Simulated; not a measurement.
## WN: short molecular dynamics at 200 K

Computed with an electronic-structure code, DFT PBE, scalar-relativistic, plane waves, PAW. Cutoff 420 eV, shifted (0.5, 0.5, 0.5 steps) 2×2×2 k-points, Fermi–Dirac smearing of 0.05 eV. The mesh is coarse. Spin–orbit coupling is left out, which matters for the heavy elements here. No spin polarisation.

18 atoms, starting at 1.00 times the perfect crystal's volume (space group P-6m2, the cell as given, not relaxed at this level); constant energy, velocities drawn at 200 K, fixed cell; 60 steps of 2 fs. The run is short and not equilibrated. The crystal has no gap, and so coarse a mesh can leave errors of tens of meV/atom and of a GPa or more.

First frame:

```xyz
18
Lattice="4.3350 -2.5028 2.8300 0.0000 5.0056 2.8300 -4.3350 -2.5028 2.8300" Properties=species:S:1:pos:R:3 pbc="T T T"
W    -1.4450   -0.8343    4.2450
W    -2.8900    1.6685    4.2450
W     1.4450   -0.8343    4.2450
W     0.0000    1.6685    1.4150
W     0.0000    1.6685    4.2450
W     0.0000   -3.3371    4.2450
W    -1.4450   -0.8343    1.4150
W     2.8900    1.6685    4.2450
W     1.4450   -0.8343    1.4150
N    -2.8900    0.0000    2.8300
N     0.0000    0.0000    5.6600
N     0.0000    0.0000    2.8300
N     2.8900    0.0000    2.8300
N    -1.4450    2.5028    2.8300
N    -1.4450   -2.5028    2.8300
N     1.4450   -2.5028    2.8300
N     1.4450    2.5028    2.8300
N     0.0000    0.0000    0.0000
```

| Quantity | Value |
| --- | --- |
| Mean temperature over the second half | 122 K |
| Mean pressure over the second half (kinetic part included) | 5.0 GPa |
| Mean potential energy above the perfect crystal (as given, at volume ratio 1; besides heat the difference comes from the crystal's own forces of up to 0.41 eV/Å and pressure of 3.8 GPa; the free energy holds the electrons' entropy) | 10 meV/atom |
| Drift of the conserved energy over the run | 0.037 meV/atom |
| Mean-square drift of N from first to last step (mean shift of all atoms removed) | 0.00 Å² |
| Mean-square drift of W from first to last step (mean shift of all atoms removed) | 0.00 Å² |

Pair distribution functions g(r), second half of the run, up to half the cell's height:

| r (Å) | N-N | N-W | W-W |
| --- | --- | --- | --- |
| 1.95 | 0.0 | 0.0 | 0.0 |
| 2.05 | 0.0 | 0.5 | 0.0 |
| 2.15 | 0.0 | 12.0 | 0.0 |
| 2.25 | 0.0 | 7.9 | 0.0 |
| 2.35 | 0.0 | 0.1 | 0.0 |
| 2.45 | 0.0 | 0.0 | 0.0 |
| 2.55 | 0.0 | 0.0 | 0.0 |
| 2.65 | 0.0 | 0.0 | 0.0 |
| 2.75 | 1.2 | 0.0 | 0.4 |

Along the run (potential energy from its first value; pressure with the kinetic part):

```
t (fs) T (K)  ΔE_pot (meV/atom) P (GPa)
   0.0    200                0.0      4.1
   4.0    180                2.5      4.2
   8.0    146                6.7      4.4
  12.0    114               10.6      4.6
  16.0     96               12.7      4.9
  20.0     97               12.6      5.0
  24.0    109               11.1      5.1
  28.0    119                9.9      5.2
  32.0    116               10.2      5.3
  36.0    100               12.3      5.5
  40.0     78               15.0      5.5
  44.0     62               17.0      5.5
  48.0     60               17.2      5.3
  52.0     72               15.6      5.1
  56.0     94               13.0      4.9
  60.0    113               10.7      4.7
  64.0    124                9.4      4.6
  68.0    123                9.4      4.7
  72.0    116               10.2      4.8
  76.0    110               11.0      5.0
  80.0    110               11.1      5.1
  84.0    117               10.2      5.2
  88.0    126                9.1      5.3
  92.0    133                8.3      5.4
  96.0    133                8.2      5.4
 100.0    128                8.8      5.3
 104.0    122                9.5      5.2
 108.0    120                9.8      5.1
 112.0    123                9.5      5.0
 116.0    128                8.9      4.9
 120.0    131                8.5      4.9
```

Cost: 1 run of about 7.7 core-minutes (earlier runs that led there not counted), on Arm Neoverse V1 (shared hosts).